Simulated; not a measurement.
Runs of the program on FeSb. Symmetry: P6_3/mmc, No. 194, hexagonal system. The conventional cell has a = 4.060 Å, b = 4.060 Å, c = 5.130 Å, α = 90.00°, β = 90.00°, γ = 120.00°. Sb (site symmetry -6m2) is surrounded by 6 Fe at 2.67 Å. Fe (site symmetry -3m) has 2 Fe at 2.56 Å and 6 Sb at 2.67 Å as nearest neighbours.

```csv
task,level,cell,cutoff (eV),smearing,points for each segment of the path,gap on the mesh (eV),pressure (GPa),moment (μB),relaxed volume (Å³/atom)
relaxation of cell and atoms,PBE,relaxed,420,fermi-dirac 0.05 eV,-,-,0.0,2.41,(a)
single point,PBE,as given,420,gaussian 0.012 eV,-,none,(b),(c),-
relaxation of cell and atoms,BLYP,relaxed,420,fermi-dirac 0.05 eV,-,-,0.0,3.22,18.97
band structure,r2SCAN,as given,500,fermi-dirac 0.05 eV,14,none,2.2,4.56,-
```

Alike in all rows: potentials or basis built-in PAW; spin collinear, ferromagnetic start; k mesh 8 × 8 × 5.

Task: Fill in the values left out.

Result: (a) 17.49; (b) -3.7; (c) 3.10.

Caveats: only a ferromagnetic start was run, and an antiferromagnetic order may lie lower in energy; the plane-wave basis is chosen anew once the cell has moved, so the energies of steps on either side of that aren't comparable (some runs); the PAW data sets come from PBE, with cores solved anew for the run's functional, which leaves a small shift of forces and pressure (some runs); the magnetic or orbital state may not be the lowest (some runs); spin-orbit coupling is left out, which moves the levels of the heavy elements (some runs).

A k mesh can miss the band edges, and the runs leave out spin-orbit coupling on Sb.

A gap of «none» marks a metal or a gap under the smearing width.

Wall time of the runs with 4 atoms in the input: PBE single point, 5.8 s; PBE cell relaxation, 11 s; BLYP cell relaxation, 20 s; r2SCAN band structure, 6.6 min. They ran on 2 threads of AMD EPYC 9R45 (Zen 5) or Intel Xeon 6975P-C (Granite Rapids). Launch command: `dft run input.yaml --threads 2 --pin off --max-ram 5632MiB --backend cpu --events-out ev --progress --plain --runs-dir out`. Each time covers all that its run computed. The hosts were shared, and the program was a development build.
